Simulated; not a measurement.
Crystal: Pd.

```
Pd
1.0
     0.00000    1.94650    1.94650
     1.94650    0.00000    1.94650
     1.94650    1.94650    0.00000
Pd
1
Direct
  0.00000 0.00000 0.00000
```

Base run:

| Quantity | Value |
| --- | --- |
| Program | unnamed code |
| Functional | PBEsol |
| Potentials or basis | all-electron LAPW, scalar-relativistic |
| Cutoff | 266 eV (chosen from the basis error) |
| Basis error allowed | 0.001 eV/atom |
| k mesh | 12 × 12 × 12 |
| Occupations | fermi-dirac, width 0.05 eV |
| Spin | no spin polarisation |

Its results: pressure -3.0 GPa.

Problem. The run is repeated on the same cell with these changes: functional from PBEsol to r2SCAN. What comes out?

Solution. Pressure 2.1 GPa.

Time and hardware: of two timed runs behind this, the shorter took 5.1 s of wall time and the longer 5.8 s, on one thread of Intel Xeon 6975P-C (Granite Rapids) or Intel Xeon Platinum 8488C (Sapphire Rapids). Shared hosts; development build.
